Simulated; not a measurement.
# SiC (Moissanite 3C) under changes of volume

One of the cells (10.346 Å³/atom); the others are scaled copies at fixed shape and fractional positions:

```
Si C
1.0
     0.00000    2.17900    2.17900
     2.17900    0.00000    2.17900
     2.17900    2.17900    0.00000
Si C
1 1
Direct
  0.00000 0.00000 0.00000
  0.75000 0.75000 0.75000
```

| Property | Result |
| --- | --- |
| Program | unnamed code |
| Functional | r2SCAN |
| Dispersion | D3(BJ) |
| Potentials or basis | built-in PAW |
| Cutoff | 500 eV (not typed: the program's choice for these potentials) |
| k mesh | 10 × 10 × 10 |
| Occupations | fermi-dirac, width 0.05 eV |
| Spin | no spin polarisation |

| volume (Å³/atom) | energy over the lowest point (meV/atom) | pressure (GPa) | gap on the mesh (eV) |
| --- | --- | --- | --- |
| 9.725 | ? | ? | ? |
| 9.932 | 6.11 | 7.3 | 1.69 |
| 10.139 | 0.00 | 2.2 | 1.70 |
| 10.346 | 0.22 | -2.5 | 1.71 |
| 10.553 | 6.17 | -6.7 | 1.73 |
| 10.760 | 17.32 | -10.5 | 1.74 |
| 10.967 | 33.17 | -14.0 | 1.75 |

**Question.** What does the run at 9.725 Å³/atom give?

**Answer.** Energy over the lowest point 19.19 meV/atom; pressure 13.0 GPa; gap on the mesh 1.67 eV.

Worked out: A Birch-Murnaghan fit of order 3 (a polynomial in V^(-2/3)) to the other rows has its minimum at 10.23 Å³/atom with B0 = V·E''(V) = 231 GPa and B' = 3.9. It gives 19.21 meV/atom at 9.725 Å³/atom, against the run's 19.19, and -dE/dV = 13.0 GPa, against 13.0. A straight line through the other rows of the gap, of slope 0.634 eV per unit of ln V, extrapolates to 1.67 eV, against the run's 1.67.

Energies are extrapolated to zero smearing.

Caveats: the PAW data sets come from PBE, with cores solved anew for the run's functional, which leaves a small shift of forces and pressure; the dispersion damping was fitted for another functional or another form of the correction.

A mesh can miss the band edges.

Cost: 7 timed runs behind this (r2SCAN+D3(BJ) single point; inputs of 2 atoms) took 0.98 to 1.3 s of wall time each (median 1 s), on 2 threads of AMD EPYC 7B13 (Zen 3). Launch command: `dft run input.yaml --threads 2 --pin off --max-ram 5120MiB --backend cpu --events-out ev --progress --plain --runs-dir out`. The hosts were shared, so the times are rough. The program was a development build.
